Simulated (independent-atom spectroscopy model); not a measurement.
Simulated without chemical shifts from Dirac-Slater cross sections, dipole angular factors and TPP-2M paths; analyser transmission is flat. The TPP-2M gap parameter is set to 0, which shortens the paths if the solid is an insulator. Listed are full shells bound by more than 14 eV, with kinetic energy above 150 eV and area above 1 % of the strongest (a doublet is listed only if both partners pass the cuts on binding and kinetic energy, and then whole if its stronger partner passes 1 %); Auger lines and the 2s levels of N, O and F are left out, and shallow levels are bands in real solids. Conditions: photon energy 1486.7 eV, 54.7° between source and analyser; density 6.098 g/cm³.

Task: Every element of the compound shows at least one peak. Which elements are present, and in what ratio?

```tsv
binding energy (eV)	relative intensity
20.1	6.0
21.6	3.1
38.9	3.4
41.7	20.9
58.3	15.6
63.7	8.0
97.0	7.2
134.2	32.6
136.0	22.4
141.2	29.4
146.2	15.2
204.7	14.1
270.0	44.5
280.3	22.8
358.7	18.2
368.3	100.0
374.0	68.8
573.0	66.7
603.8	32.4
719.0	21.6
```

In this model the signal per atom, relative to the largest, is 0.445 for the peak at 270.0, 0.294 for the peak at 141.2, 1.00 for the peak at 368.3.

Result: SrAgAs. Assignments: 20.1 Sr 4p3/2, 21.6 Sr 4p1/2, 38.9 Sr 4s, 41.7 As 3d, 58.3 Ag 4p3/2, 63.7 Ag 4p1/2, 97.0 Ag 4s, 134.2 Sr 3d5/2, 136.0 Sr 3d3/2, 141.2 As 3p3/2, 146.2 As 3p1/2, 204.7 As 3s, 270.0 Sr 3p3/2, 280.3 Sr 3p1/2, 358.7 Sr 3s, 368.3 Ag 3d5/2, 374.0 Ag 3d3/2, 573.0 Ag 3p3/2, 603.8 Ag 3p1/2, 719.0 Ag 3s. Intensity over signal per atom gives Sr 44.5/0.445 ≈ 100, As 29.4/0.294 ≈ 100, Ag 100.0/1.00 ≈ 100, in the ratio 1 : 1 : 1.
